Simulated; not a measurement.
# LaF₃: La-139 NMR of the central transition

Cell: a COD entry, its atoms then relaxed with PBE in this cell.

Space group P6_322 (No. 182); a = 7.1760, c = 7.3440 Å, γ = 120.00°.

```
site  Wyckoff  site symmetry       x       y       z
  La       6g            .2.  0.3279  0.3279  0.0000
  F7      12i              1  0.3448  0.0008  0.1659
 F19       4f            3..  0.3333  0.6667  0.0018
 F23       2b            3.2  0.0000  0.0000  0.2500
```

One atom of each set is listed.

All values are calculated (DFT, PBE, plane waves and PAW, scalar-relativistic, 420 eV cutoff, Γ-centred 4×4×3 k-points, Fermi–Dirac smearing 0.02 eV), not measured.

La-139 has I = 7/2 and Q = 206.0 mb (Pyykkö 2018); at 28.2 T its Larmor frequency is ν₀ = 170.9 MHz (from the bare nuclear moment; shielding lowers the observed one by a per cent or two). Only the quadrupole interaction is simulated: positions count from each site's isotropic chemical shift, and shift anisotropy, dipolar and J coupling are left out.

Simulated pattern of one La site (static powder, Gaussian broadening 20 kHz):

```json
{"offset (kHz)": "-288.8", "height": "0"}
{"offset (kHz)": "-274.2", "height": "7"}
{"offset (kHz)": "-259.6", "height": "34"}
{"offset (kHz)": "-245.0", "height": "51"}
{"offset (kHz)": "-230.4", "height": "55"}
{"offset (kHz)": "-215.8", "height": "59"}
{"offset (kHz)": "-201.2", "height": "64"}
{"offset (kHz)": "-186.5", "height": "71"}
{"offset (kHz)": "-171.9", "height": "85"}
{"offset (kHz)": "-157.3", "height": "100"}
{"offset (kHz)": "-142.7", "height": "88"}
{"offset (kHz)": "-128.1", "height": "73"}
{"offset (kHz)": "-113.5", "height": "66"}
{"offset (kHz)": "-98.9", "height": "61"}
{"offset (kHz)": "-84.3", "height": "59"}
{"offset (kHz)": "-69.6", "height": "57"}
{"offset (kHz)": "-55.0", "height": "55"}
{"offset (kHz)": "-40.4", "height": "55"}
{"offset (kHz)": "-25.8", "height": "54"}
{"offset (kHz)": "-11.2", "height": "54"}
{"offset (kHz)": "3.4", "height": "49"}
{"offset (kHz)": "18.0", "height": "45"}
{"offset (kHz)": "32.6", "height": "46"}
{"offset (kHz)": "47.3", "height": "50"}
{"offset (kHz)": "61.9", "height": "57"}
{"offset (kHz)": "76.5", "height": "69"}
{"offset (kHz)": "91.1", "height": "92"}
{"offset (kHz)": "105.7", "height": "87"}
{"offset (kHz)": "120.3", "height": "59"}
{"offset (kHz)": "134.9", "height": "35"}
{"offset (kHz)": "149.5", "height": "7"}
{"offset (kHz)": "164.2", "height": "0"}
```

Q: Which |C_Q| and η does the pattern imply?

A: The pattern spans 403 kHz before broadening and its centre of gravity is at -64.4 kHz, which fixes P_Q; the places of the horns and steps fix η. That gives P_Q = 65.7 MHz, |C_Q| = 65.0 MHz and η = 0.26. The sign of C_Q can't be read from the pattern.

At this cell the principal stresses reach 5 GPa in size with PBE, which can matter for small gradients. Without spin–orbit coupling (the program notes it for La) the gradients can shift by some per cent, and by up to a factor of two, as the program warns.

Run time: the run behind this (24 atoms in its input) took 3.5 min (wall time) on one thread of Intel Xeon Platinum 8488C (Sapphire Rapids). Command: `dft run input.yaml --threads 1 --pin off --max-ram 3072MiB --backend cpu --events-out ev --progress --plain --runs-dir out`. The host was shared, and the program was a development build.
